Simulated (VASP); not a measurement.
# CsBr (Pm-3m) in VASP: a series of runs

One crystal, CsBr, is run at these levels: PBE; tasks: single point.

Everything below comes from runs of VASP 6.6.1. Logs are shortened: lines on timing, memory, paths and dates and some standing lists are left out, and cuts for length are marked.

## 1. The crystal as given

Symmetry: Pm-3m, No. 221, cubic system. The conventional cell has a = 4.326 Å, b = 4.326 Å, c = 4.326 Å, α = 90.00°, β = 90.00°, γ = 90.00°. Cs (site symmetry m-3m) has 8 Br at 3.75 Å as nearest neighbours. Br (site symmetry m-3m) is surrounded by 8 Cs at 3.75 Å.

The cell comes from a database or a generator and needn't be the stable form of this composition.

## 2. Single point, PBE

The input, INCAR:

```
SYSTEM = CsBr
PREC     = Normal         ! precision mode
ENCUT    = 500            ! plane-wave cutoff, eV
EDIFF    = 1E-6           ! SCF threshold, eV
ISMEAR   = 0              ! smearing method
SIGMA    = 0.05           ! smearing width, eV
LREAL    = .FALSE.        ! projectors in reciprocal space
LASPH    = .TRUE.         ! aspherical terms in the spheres
NELM     = 100            ! most SCF steps
ALGO     = Normal         ! electronic algorithm
ISIF     = 2              ! what is computed and relaxed
LWAVE    = .FALSE.        ! write WAVECAR
LCHARG   = .FALSE.        ! write CHGCAR
GGA      = PE             ! functional
ADDGRID  = .FALSE.
```

The input, KPOINTS:

```
regular mesh
0
G
  8 8 8
  0 0 0
```

The input, POSCAR:

```
CsBr
1.0
    4.3256222200      0.0000000000      0.0000000000
    0.0000000000      4.3256222200      0.0000000000
    0.0000000000      0.0000000000      4.3256222200
Cs Br
1 1
Direct
    0.0000000000      0.0000000000      0.0000000000
    0.5000000000      0.5000000000      0.5000000000
```

Potentials or basis: VASP PAW PBE potentials, release 64 (Cs_sv, Br).

Started as:

```
> cat potpaw_PBE.64/Cs_sv/POTCAR potpaw_PBE.64/Br/POTCAR > POTCAR
> mpirun -np 1 vasp_std > vasp.out
```

OUTCAR:

```text
SYSTEM = CsBr
   PREC = Normal
   ENCUT = 500
   EDIFF = 1E-6
   ISMEAR = 0
   LREAL = .FALSE.
   LASPH = .TRUE.
   NELM = 100
   ISIF = 2
   GGA = PE

 Found     35 irreducible k-points:

 Following reciprocal coordinates:
            Coordinates               Weight
  0.000000  0.000000  0.000000      1.000000
  0.125000  0.000000  0.000000      6.000000
  0.250000  0.000000  0.000000      6.000000
  0.375000  0.000000  0.000000      6.000000
  0.500000  0.000000  0.000000      3.000000
  0.125000  0.125000  0.000000     12.000000
   k-points           NKPTS =     35   k-points in BZ     NKDIM =     35   number of bands    NBANDS=     12
   number of dos      NEDOS =    301   number of ions     NIONS =      2
   total plane-waves  NPLWV =  13824
   dimension x,y,z NGX =    24 NGY =   24 NGZ =   24
   dimension x,y,z NGXF=    48 NGYF=   48 NGZF=   48
   ions per type =               1   1
   NGX,Y,Z   is equivalent  to a cutoff of   9.22,  9.22,  9.22 a.u.
   NGXF,Y,Z  is equivalent  to a cutoff of  18.45, 18.45, 18.45 a.u.
 SYSTEM =  CsBr
   PREC   = normal    normal or accurate (medium, high low for compatibility)
   ISTART =      0    job   : 0-new  1-cont  2-samecut
   ICHARG =      2    charge: 1-file 2-atom 10-const
   ISPIN  =      1    spin polarized calculation?
   LNONCOLLINEAR =      F non collinear calculations
   LSORBIT =      F    spin-orbit coupling
   LASPH  =      T    aspherical Exc in radial PAW
   ENCUT  =  500.0 eV  36.75 Ry    6.06 a.u.   7.89  7.89  7.89*2*pi/ulx,y,z
   NELM   =    100;   NELMIN=  2; NELMDL= -5     # of ELM steps
   EDIFF  = 0.1E-05   stopping-criterion for ELM
   LREAL  =      F    real-space projection
   EDIFFG = 0.1E-04   stopping-criterion for IOM
   NSW    =      0    number of steps for IOM
   IBRION =     -1    ionic relax: 0-MD 1-quasi-New 2-CG
   NFREE  =      0    steps in history (QN), initial steepest desc. (CG)
   ISIF   =      2    stress and relaxation
   ISYM   =      2    0-nonsym 1-usesym 2-fastsym
   POTIM  = 0.5000    time-step for ionic-motion
   TEBEG  =    0.0;   TEEND  =   0.0 temperature during run
   PSTRESS=    0.0 pullay stress
   NELECT =      16.0000    total number of electrons
   NUPDOWN=      -1.0000    fix difference up-down
   EMIN   =  10.00;   EMAX   =-10.00  energy-range for DOS
   EFERMI =   0.00;   METHOD = LEGACY
   ISMEAR =     0;   SIGMA  =   0.05  broadening in eV -4-tet -1-fermi 0-gaus
   EFERMI_NEDOS =   21; number of points for ismear=-14 and -15
   IALGO  =     38    algorithm
   IMIX   =      4    mixing-type and parameters
     AMIX     =   0.40;   BMIX     =  1.00
     AMIX_MAG =   1.60;   BMIX_MAG =  1.00
  volume/ion in A,a.u.               =      40.47       273.09
  Fermi-wavevector in a.u.,A,eV,Ry     =   0.953673  1.802181 12.374397  0.909493
  Thomas-Fermi vector in A             =   2.082350
   LORBIT       =      0    0 simple, 1 ext, 2 COOP (PROOUT), +10 PAW based schemes
   GGA     = PE    functional components
   LHFCALC =     F    Hartree Fock is set to
   AEXX    =    0.0000 exact exchange contribution
   IVDW    =     0    specifies the selected vdW correction
   LEPSILON=     F    determine dielectric tensor
   LRPA    =     F    only Hartree local field effects (RPA)
 non-spin polarized calculation
 Gauss-broadening in eV      SIGMA  =   0.05
  energy-cutoff  :      500.00
  volume of cell :       80.94
 maximum number of plane-waves:      2103
   NGX = 15   NGY = 15   NGZ = 15

 number of electron      15.9999997 magnetization

 Free energy of the ion-electron system (eV)
  ---------------------------------------------------
  ext. energy  EPLUGINS =         0.00000000
  ---------------------------------------------------
  free energy    TOTEN  =        -6.01663823 eV

  energy without entropy =       -6.01663823  energy(sigma->0) =       -6.01663823

 E-fermi :  -0.1980     XC(G=0):  -7.9522

 val. band max:       -0.4293967876   @ k =   0.5000   0.5000   0.0000
 cond. band min:       3.9789996332   @ k =   0.0000   0.0000   0.0000
 fundamental gap:      4.4083964208
 Fermi energy:        -0.1980132852

 k-point     1 :       0.0000    0.0000    0.0000
  band No.  band energies     occupation
      1     -20.2505      2.00000
      2     -12.7668      2.00000
      3      -6.8548      2.00000
      4      -6.8548      2.00000
      5      -6.8548      2.00000
      6      -0.4392      2.00000
      7      -0.4392      2.00000
      8      -0.4392      2.00000
      9       3.9790      0.00000
     10       4.5075      0.00000
     11       4.5075      0.00000
     12       8.6020      0.00000

 k-point     2 :       0.1250    0.0000    0.0000
  band No.  band energies     occupation
      1     -20.2435      2.00000
      2     -12.7680      2.00000
      3      -6.9138      2.00000
      4      -6.8411      2.00000
      5      -6.8411      2.00000
      6      -0.6778      2.00000
      7      -0.4659      2.00000
      8      -0.4659      2.00000
      9       4.3536      0.00000
     10       4.6058      0.00000
     11       4.8452      0.00000
     12       8.5097      0.00000

 k-point     3 :       0.2500    0.0000    0.0000
  band No.  band energies     occupation
      1     -20.2267      2.00000
      2     -12.7716      2.00000
      3      -7.0476      2.00000
      4      -6.8076      2.00000
      5      -6.8076      2.00000
      6      -1.1580      2.00000
      7      -0.5319      2.00000
      8      -0.5319      2.00000
      9       4.8843      0.00000
     10       5.2477      0.00000
     11       5.7132      0.00000
     12       8.3676      0.00000

 k-point     4 :       0.3750    0.0000    0.0000
  band No.  band energies     occupation
      1     -20.2098      2.00000
      2     -12.7762      2.00000
      3      -7.1704      2.00000
      4      -6.7734      2.00000
      5      -6.7734      2.00000
      6      -1.5553      2.00000
      7      -0.6000      2.00000
      8      -0.6000      2.00000
      9       5.2645      0.00000
     10       6.2353      0.00000
     11       6.7220      0.00000
     12       8.3384      0.00000

 k-point     5 :       0.5000    0.0000    0.0000
  band No.  band energies     occupation
      1     -20.2028      2.00000
      2     -12.7784      2.00000
      3      -7.2183      2.00000
      4      -6.7590      2.00000
      5      -6.7590      2.00000
      6      -1.7038      2.00000
      7      -0.6288      2.00000
      8      -0.6288      2.00000
      9       5.4847      0.00000
     10       6.7397      0.00000
     11       7.1811      0.00000
     12       7.8961      0.00000

 k-point     6 :       0.1250    0.1250    0.0000
  band No.  band energies     occupation
      1     -20.2367      2.00000
      2     -12.7668      2.00000
      3      -6.9403      2.00000
      4      -6.8716      2.00000
      5      -6.8281      2.00000
      6      -0.7911      2.00000
      7      -0.5541      2.00000
      8      -0.4844      2.00000
      9       4.6485      0.00000
     10       4.8122      0.00000
     11       5.0586      0.00000
     12       8.2077      0.00000

 [... further k-points ...]

------------------------ aborting loop because EDIFF is reached ----------------------------------------

  FORCE on cell =-STRESS in cart. coord.  units (eV):
  Direction    XX          YY          ZZ          XY          YZ          ZX
  --------------------------------------------------------------------------------------
  -------------------------------------------------------------------------------------
  Total        0.3244788      0.3244788      0.3244788      0.0000000      0.0000000      0.0000000
  in kB        6.4231961      6.4231961      6.4231961      0.0000000      0.0000000      0.0000000
  external PRESSURE =       6.4231961 kB  Pullay stress =       0.0000000 kB

 VOLUME and BASIS-vectors are now :
 -----------------------------------------------------------------------------
  energy-cutoff  :      500.00
  volume of cell :       80.94
      direct lattice vectors                 reciprocal lattice vectors
     4.325622220  0.000000000  0.000000000     0.231180614  0.000000000  0.000000000
     0.000000000  4.325622220  0.000000000     0.000000000  0.231180614  0.000000000
     0.000000000  0.000000000  4.325622220     0.000000000  0.000000000  0.231180614

 POSITION                                       TOTAL-FORCE (eV/Angst)
 -----------------------------------------------------------------------------------
      0.00000      0.00000      0.00000         0.000000      0.000000      0.000000
      2.16281      2.16281      2.16281         0.000000      0.000000      0.000000
 -----------------------------------------------------------------------------------
    total drift:                                0.000000      0.000000     -0.000000

  FREE ENERGIE OF THE ION-ELECTRON SYSTEM (eV)
  ---------------------------------------------------
  free  energy   TOTEN  =        -6.0166382262 eV

  energy  without entropy=       -6.0166382262  energy(sigma->0) =       -6.01663823
```

Wall time 10 s (1 thread of AMD EPYC 7R13 (Zen 3), shared host); peak memory 0.13 GiB.

The run converged, but some of its settings lie outside the range that counts as converged, so its numbers aren't taken as properties of the crystal.

Results:

| Quantity | Value |
| --- | --- |
| Free energy | -6.0166 eV |
| Pressure | 0.6 GPa |
| Band gap on the k mesh | 4.41 eV, indirect (least direct gap 4.42 eV) |

Caveat: spin-orbit coupling is left out, which moves the levels of the heavy elements.

## 3. Single point, PBE

INCAR, as its differences from that of step 2:

```diff
@@ -1,3 +1,3 @@
 SYSTEM = CsBr
-PREC     = Normal         ! precision mode
+PREC     = Accurate       ! precision mode
 ENCUT    = 500            ! plane-wave cutoff, eV
@@ -6,3 +6,3 @@
 SIGMA    = 0.05           ! smearing width, eV
-LREAL    = .FALSE.        ! projectors in reciprocal space
+LREAL    = Auto         
 LASPH    = .TRUE.         ! aspherical terms in the spheres
```

KPOINTS is that of step 2.

POSCAR is that of step 2.

Potentials or basis: VASP PAW PBE potentials, release 64 (Cs_sv, Br).

Started as:

```
> cat potpaw_PBE.64/Cs_sv/POTCAR potpaw_PBE.64/Br/POTCAR > POTCAR
> mpirun -np 1 vasp_std > vasp.out
```

Wall time 25 s (1 thread of AMD EPYC 7R13 (Zen 3), shared host); peak memory 0.15 GiB.

These settings aren't checked as converged: the numbers below hold their error.

Results:

```yaml
Free_energy: -6.0167 eV
Pressure: 0.6 GPa
Band_gap_on_the_k_mesh: 4.41 eV, indirect (least direct gap 4.42 eV)
```

Caveat: spin-orbit coupling is left out, which moves the levels of the heavy elements.

## 4. Single point, PBE

INCAR, as its differences from that of step 3:

```diff
@@ -3,6 +3,6 @@
 ENCUT    = 500            ! plane-wave cutoff, eV
-EDIFF    = 1E-6           ! SCF threshold, eV
+EDIFF    = 1E-4           ! SCF threshold, eV
 ISMEAR   = 0              ! smearing method
 SIGMA    = 0.05           ! smearing width, eV
-LREAL    = Auto         
+LREAL    = .FALSE.        ! projectors in reciprocal space
 LASPH    = .TRUE.         ! aspherical terms in the spheres
```

KPOINTS is that of step 3.

POSCAR is that of step 3.

Potentials or basis: VASP PAW PBE potentials, release 64 (Cs_sv, Br).

Started as:

```
> cat potpaw_PBE.64/Cs_sv/POTCAR potpaw_PBE.64/Br/POTCAR > POTCAR
> mpirun -np 1 vasp_std > vasp.out
```

OUTCAR:

```text
SYSTEM = CsBr
   PREC = Accurate
   ENCUT = 500
   EDIFF = 1E-4
   ISMEAR = 0
   LREAL = .FALSE.
   LASPH = .TRUE.
   NELM = 100
   ISIF = 2
   GGA = PE

 Found     35 irreducible k-points:

 Following reciprocal coordinates:
            Coordinates               Weight
  0.000000  0.000000  0.000000      1.000000
  0.125000  0.000000  0.000000      6.000000
  0.250000  0.000000  0.000000      6.000000
  0.375000  0.000000  0.000000      6.000000
  0.500000  0.000000  0.000000      3.000000
  0.125000  0.125000  0.000000     12.000000
   k-points           NKPTS =     35   k-points in BZ     NKDIM =     35   number of bands    NBANDS=     12
   number of dos      NEDOS =    301   number of ions     NIONS =      2
   total plane-waves  NPLWV =  32768
   dimension x,y,z NGX =    32 NGY =   32 NGZ =   32
   dimension x,y,z NGXF=    64 NGYF=   64 NGZF=   64
   ions per type =               1   1
   NGX,Y,Z   is equivalent  to a cutoff of  12.30, 12.30, 12.30 a.u.
   NGXF,Y,Z  is equivalent  to a cutoff of  24.60, 24.60, 24.60 a.u.
 SYSTEM =  CsBr
   PREC   = accura    normal or accurate (medium, high low for compatibility)
   ISTART =      0    job   : 0-new  1-cont  2-samecut
   ICHARG =      2    charge: 1-file 2-atom 10-const
   ISPIN  =      1    spin polarized calculation?
   LNONCOLLINEAR =      F non collinear calculations
   LSORBIT =      F    spin-orbit coupling
   LASPH  =      T    aspherical Exc in radial PAW
[... 134 lines left out ...]
 k-point     6 :       0.1250    0.1250    0.0000
  band No.  band energies     occupation
      1     -20.2377      2.00000
      2     -12.7638      2.00000
      3      -6.9409      2.00000
      4      -6.8722      2.00000
      5      -6.8287      2.00000
      6      -0.7890      2.00000
      7      -0.5518      2.00000
      8      -0.4821      2.00000
      9       4.6473      0.00000
     10       4.8100      0.00000
     11       5.0565      0.00000
     12       8.2086      0.00000

 [... further k-points ...]

------------------------ aborting loop because EDIFF is reached ----------------------------------------

  FORCE on cell =-STRESS in cart. coord.  units (eV):
  Direction    XX          YY          ZZ          XY          YZ          ZX
  --------------------------------------------------------------------------------------
  -------------------------------------------------------------------------------------
  Total        0.3077020      0.3077020      0.3077020      0.0000000      0.0000000      0.0000000
  in kB        6.0910910      6.0910910      6.0910910      0.0000000      0.0000000      0.0000000
  external PRESSURE =       6.0910910 kB  Pullay stress =       0.0000000 kB

 VOLUME and BASIS-vectors are now :
 -----------------------------------------------------------------------------
  energy-cutoff  :      500.00
  volume of cell :       80.94
      direct lattice vectors                 reciprocal lattice vectors
     4.325622220  0.000000000  0.000000000     0.231180614  0.000000000  0.000000000
     0.000000000  4.325622220  0.000000000     0.000000000  0.231180614  0.000000000
     0.000000000  0.000000000  4.325622220     0.000000000  0.000000000  0.231180614

 POSITION                                       TOTAL-FORCE (eV/Angst)
 -----------------------------------------------------------------------------------
      0.00000      0.00000      0.00000         0.000000      0.000000      0.000000
      2.16281      2.16281      2.16281         0.000000      0.000000      0.000000
 -----------------------------------------------------------------------------------
    total drift:                                0.000000      0.000000     -0.000000

  FREE ENERGIE OF THE ION-ELECTRON SYSTEM (eV)
  ---------------------------------------------------
  free  energy   TOTEN  =        -6.0166347416 eV

  energy  without entropy=       -6.0166347416  energy(sigma->0) =       -6.01663474
```

It took 15 s on 1 thread of AMD EPYC 7R13 (Zen 3), shared host; peak memory 0.16 GiB.

The run converged, but some of its settings lie outside the range that counts as converged, so its numbers aren't taken as properties of the crystal.

Results:

```
Free energy            : -6.0166 eV
Pressure               : 0.6 GPa
Band gap on the k mesh : 4.40 eV, indirect (least direct gap 4.41 eV)
```

Caveat: spin-orbit coupling is left out, which moves the levels of the heavy elements.
